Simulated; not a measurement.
The geometry is COD entry 1537354, unchecked; take it as a test cell.

LaSe: DFT, LDA, PAW with the program's default frozen-core files, scalar-relativistic. What sets it apart from a plain run of this crystal: functional lda.

```yaml
crystal:
  lattice:
    - [0.0, 3.024, 3.024]
    - [3.024, 0.0, 3.024]
    - [3.024, 3.024, 0.0]
  atoms:
    - { symbol: La, position: [0.0, 0.0, 0.0] }
    - { symbol: Se, position: [0.5, 0.5, 0.5] }
kpoints:
  mp_grid: { grid: [9, 9, 9] }
  band_path:
    path:
      - [0.0, 0.0, 0.0]
      - [0.5, 0.0, 0.5]
      - [0.625, 0.25, 0.625]
      - [0.375, 0.375, 0.75]
      - [0.0, 0.0, 0.0]
      - [0.5, 0.5, 0.5]
      - [0.5, 0.25, 0.75]
      - [0.5, 0.0, 0.5]
    npoints: 5
scf:
  occupations: { method: fermi_dirac, width: 0.01 }
hamiltonian:
  xc: lda
  pseudopotentials: { kind: paw }
output:
  forces: true
  stress: true
  eigenvalues: true
  efg: { contact_densities: true }
```

Output:

```
La: output.efg is read without spin–orbit coupling, which moves field gradients at and beside such atoms by some per cent and up to a factor of two; PAW files take it under magnetization.noncollinear and magnetization.spin_orbit
Engine: dft
Pseudopotentials: kind: paw
Pseudopotential: La, paw, valence charge 11, recommended cutoff 420 eV (normal)
Pseudopotential: Se, paw, valence charge 16, recommended cutoff 420 eV (normal)
Functional definition: SPW92
  exchange = slater_x
  correlation = pw_c
Crystal: 2 atoms, lattice volume = 55.306 Å³
Basis set: ecut = 420 eV, 1067 PW (Γ)
Bands: 18, of which v1, the nominal top of the filled ones, is band 14 counted from 1 (13 counted from 0)
Symmetry: 48 space group operations
Space group: Fm-3m (ITA 225), of the structure as read, at distance tolerance 3.8e-5 Å
k-points: 35 of 729
Non-local potential: La, projectors of the file, l = 0: 3, l = 1: 2, l = 2: 2, l = 3: 3
Non-local potential: Se, projectors of the file, l = 0: 2, l = 1: 2, l = 2: 3, l = 3: 1
PAW form: soft (Blöchl's): semilocal exchange-correlation on the pseudo side does not see the compensation charge
PAW frozen core: La, regenerated for the run's functional, and the local potential with it (the file was generated under x = pbe(κ = 0.804, μ = 0.2195149727645171), c = pbe(β = 0.06672455060314922))
PAW frozen core: Se, regenerated for the run's functional, and the local potential with it (the file was generated under x = pbe(κ = 0.804, μ = 0.2195149727645171), c = pbe(β = 0.06672455060314922))
PAW one-centre angular grid: La, 590 points (default); XC on 64 Gauss nodes
PAW one-centre angular grid: Se, 590 points (default); XC on 64 Gauss nodes
Initial density: superposition of atomic densities (neutral atoms: chi_scale 0, normalization atom), corrected by the library's trained network
Initial wavefunctions: pseudopotential atomic-orbital guess
Functional: x = slater, c = lda
SCF iter   1: F=—  HF=-11463.505676 eV  |F-HF|=—  |Δ(HF+E_count)|=         —  Δρ=4.05e-3  dr2=3.65e-3  ethr=1.77e-3  ⟨swp⟩=4.3  Hψ=2535  notcnv=0
preconditioner: auto → none  [insulator: Δε(μ)=0.078 eV  Ē_g=11.456 eV  σ=0.010 eV  W_gap=0.85  n_scr=14 (ndim 8)  ℏωp=19.3 eV  f_vac=0.000  D(μ)=1.78/eV (n_scr^D=14)  ε∞_Penn≈3.8]
SCF iter   2: F=—  HF=-11463.503855 eV  |F-HF|=—  |Δ(HF+E_count)|=   1.82e-3  Δρ=1.74e-3  dr2=5.91e-4  ethr=1.35e-5  ⟨swp⟩=3.0  Hψ=1488  notcnv=0  defer=12
SCF iter   3: F=—  HF=-11463.503831 eV  |F-HF|=—  |Δ(HF+E_count)|=   2.39e-5  Δρ=4.86e-4  dr2=1.20e-4  ethr=2.19e-6  ⟨swp⟩=2.1  Hψ=941  notcnv=0  defer=12
SCF iter   4: F=—  HF=-11463.503808 eV  |F-HF|=—  |Δ(HF+E_count)|=   2.35e-5  Δρ=1.53e-4  dr2=1.37e-5  ethr=4.46e-7  ⟨swp⟩=2.0  Hψ=1050  notcnv=0  defer=12
SCF iter   5: F=—  HF=-11463.503803 eV  |F-HF|=—  |Δ(HF+E_count)|=   4.50e-6  Δρ=2.55e-5  dr2=1.68e-7  ethr=5.08e-8  ⟨swp⟩=2.4  Hψ=1063  notcnv=0  defer=12
SCF iter   6: F=-11463.503803 eV  HF=-11463.503803 eV  |F-HF|=2.04e-9  |Δ(HF+E_count)|=   2.81e-9  Δρ=5.67e-6  dr2=7.15e-9  ethr=3.70e-10  ⟨swp⟩=7.0  Hψ=2935  notcnv=0
SCF 1 converged in 6 iterations: F = -11463.503803 eV  dr2 = 7.15e-9
  greatest PAW one-centre occupation: 1.000 electrons in one spin orbital (limit 2), on the Se atom at site 1 (counted from 0), in its partial waves of l = 2
NSCF: frozen V_eff on 36 k-points
SCF converged after 6 iterations
Free energy (F): -11463.503803 eV
Harris-Foulkes:  -11463.503803 eV  (|F-HF|=2.04e-9)
Internal energy: -11463.503196 eV  (E = F + TS)
E sigma→0 (E₀):  -11463.503500 eV
Entropy (-TS):   -0.000608 eV (-0.304 meV/atom)
Fermi energy:    11.914420 eV
--- Per-component energies (eV) ---
  E_band       = -383.559047
  E_kinetic    = 313.198624
  E_local      = -2816.062864  (includes V_loc(G=0)·N_el)
  E_nonlocal   = -489.008385
  E_hartree    = 1355.109368
  E_xc         = -243.256870
  E_vxc        = -247.654376  (∫ρ·V_xc dr)
  E_paw        = -7071.704677  (= ΣΔE_a)
  E_vpaw       = 145.748882  (= ΣTr[D̂ρ^β])
  E_aug_tail   = -0.000638  (compensation charges beyond the density's cutoff)
  E_ewald      = -2514.317832
  E_core_change = 2.540079  (= ΣΔE_core)
  E_smearing   = -0.000608  (= −TS)
  E_closure    = 0.000000  (closes the sum)
  Σ components = -11463.503803   (vs F -11463.503803, Δ=0.00e0)
--- Forces (eV/Å), atoms counted from 1 ---
  atom   1  La    -0.00000000     0.00000000    -0.00000000
  atom   2  Se    -0.00000000    -0.00000000     0.00000000
  max |Σ_I F_I| component: 2.03e-30 eV/Å
--- Stress (GPa, compression-positive) ---
       -2.746214      -0.000000       0.000000
       -0.000000      -2.746214       0.000000
        0.000000       0.000000      -2.746214
  P = ⅓ Tr σ = -2.7462 GPa (-27.462 kbar)
--- PAW observables at the nuclei: V_zz in 10²¹ V/m², potentials from the cell's mean, atoms counted from 1 ---
  atom   1  La V_zz =    -0.000000   η = 0.0000   by run symmetry: forbidden
            electrostatic potential = -9876.725126 V   contact ρ = 2238419.396581 e/Å³
  atom   2  Se V_zz =    +0.000000   η = 0.0000   by run symmetry: forbidden
            electrostatic potential = -4714.379691 V   contact ρ = 261616.498755 e/Å³
--- Band table (eV; the first three rows and the last of 35) ---
  k-point 0: bands = ["-36.6263", "-36.6263", "-36.6167", "-36.6167", "-36.6167", "-21.2563", "-4.7860", "-4.7860", "-4.7860", "-2.2039", "9.0588", "9.0588", "9.0588", "12.0763", "12.0763", "12.0763", "12.9975", "12.9975"]
  k-point 1: bands = ["-36.6263", "-36.6263", "-36.6167", "-36.6167", "-36.6167", "-21.2503", "-4.9481", "-4.7904", "-4.7904", "-2.0059", "8.5683", "8.7898", "8.7898", "12.0358", "12.2400", "12.2400", "13.2162", "13.2162"]
  k-point 2: bands = ["-36.6263", "-36.6263", "-36.6167", "-36.6167", "-36.6167", "-21.2348", "-5.2871", "-4.8013", "-4.8013", "-1.5714", "7.6511", "8.2599", "8.2599", "12.0981", "12.6426", "12.6426", "13.4229", "13.4229"]
  k-point 34: bands = ["-36.6264", "-36.6263", "-36.6167", "-36.6167", "-36.6166", "-21.1883", "-5.3114", "-5.1257", "-5.0659", "-1.5405", "7.4570", "8.1803", "8.3312", "12.1183", "12.7116", "13.4019", "13.4099", "13.4849"]
```

The run behind this (2 atoms in its input) took 4.8 s of wall time on one thread (processor not recorded). The program was a development build.
